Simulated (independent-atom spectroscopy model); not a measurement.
NbIr₃: X-ray fluorescence

Material: NbIr₃, density 18.887 g/cm³ (from a cell in the Crystallography Open Database). Simulated primary fluorescence of a thick homogeneous sample (Sherman equation, xraylib cascade cross sections); no secondary enhancement or detector response. Only a fixed set of main lines is modelled (Kα, Kβ; from Sc Lℓ, Lη, Lα, Lβ1-4,6,15, Lγ1-3; from Gd Mα and Mβ, which are rough), and Siegbahn partners within 80 eV are merged at their weighted mean. Lines under 1 keV or 0.3 % are left out.

Input settings:

```yaml
task: "xrf"
elements: ["Nb", "Ir"]
counts: [1, 3]
density: 18.887   # g/cm^3
photon_energy: 17.479   # keV
incidence_angle: 90   # deg
take_off_angle: 30   # deg
```

Conditions: 17.479 keV photons, incidence 90°, take-off 30° from the surface.

```csv
energy (keV),assignment,relative intensity,depth (μm)
1.979,"Ir Mα1,2",2.5,0.24
2.052,Ir Mβ,0.93,0.22
8.041,Ir Lℓ,3.7,1.2
9.167,"Ir Lα1,2",100.0,1.5
9.650,Ir Lη,1.7,1.6
10.510,Ir Lβ4,9.5,1.9
10.525,Ir Lβ6,1.5,1.9
10.708,Ir Lβ1,76.8,2.0
10.868,Ir Lβ3,12.0,2.0
10.919,"Ir Lβ2,15",24.9,2.0
12.513,Ir Lγ1,10.8,1.4
12.841,Ir Lγ2,1.5,1.2
12.924,Ir Lγ3,1.9,1.2
```

The depth is the 1/e sampling depth of each line in this geometry.

No peak is listed for Nb: its lines are not excited, lie outside the range or fall under the cut.
